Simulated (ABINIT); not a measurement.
Wanted: the native input for an ABINIT 10.8.3 (patched build) run.

```yaml
Task: equation of state
Functional: LDA
Potentials_or_basis: PseudoDojo NC SR LDA v0.4.1 standard
Cutoff: 1007 eV
k_mesh: 9 × 9 × 9
Occupations: fermi-dirac, width 0.05 eV
Spin: no spin polarisation
```

Crystal: LiCl.

```
Cl Li
1.0
     0.00000    2.56477    2.56477
     2.56477    0.00000    2.56477
     2.56477    2.56477    0.00000
Cl Li
1 1
Direct
  0.50000 0.50000 0.50000
  0.00000 0.00000 0.00000
```

These files were run (other wordings do the same):

run.abi

```
# Datasets: one volume each
ndtset 7
getwfk -1
scalecart1 3*0.9795861087
scalecart2 3*0.9864848297
scalecart3 3*0.9932883884
scalecart4 3*1.0000000000
scalecart5 3*1.0066227096
scalecart6 3*1.0131594038
scalecart7 3*1.0196128224

# Pseudopotentials
pp_dirpath "./"
pseudos "Cl.upf, Li.upf"

# Structure
acell 3.6271325184 3.6271325184 3.6271325184 Angstrom
rprim
     0.0000000000     0.7071067812     0.7071067812
     0.7071067812     0.0000000000     0.7071067812
     0.7071067812     0.7071067812     0.0000000000
ntypat 2
znucl 17 3
natom 2
typat 1 2
xred
     0.5000000000     0.5000000000     0.5000000000
     0.0000000000     0.0000000000     0.0000000000

# Plane-wave basis
ecut 37.0

# k points
kptopt 1
ngkpt 9 9 9
nshiftk 1
shiftk 0.0 0.0 0.0

# Exchange and correlation
ixc 7

# Bands and occupations
nband 9
occopt 3
tsmear 0.00183747

# SCF cycle
nstep 100
tolvrs 1.0e-10

# Output
iomode 3
prtwf 1
prtden 0
prteig 0
prtebands 0
enunit 1
```

Potentials or basis: PseudoDojo NC SR LDA v0.4.1 standard.

Launch:

```sh
$ abinit run.abi > log 2>&1
```

It gave:

```yaml
Equilibrium_volume: "15.30 Å³/atom (rough: see the caveat)"
Bulk_modulus: 41 GPa (rough)
```

Caveat: pressures at fixed basis lie under the slope of the energies; the minimum lies near or beyond the end of the volumes run.

Run time: 110 s on 1 thread of Arm Neoverse V2, with other jobs on the host, peak memory 0.11 GiB.
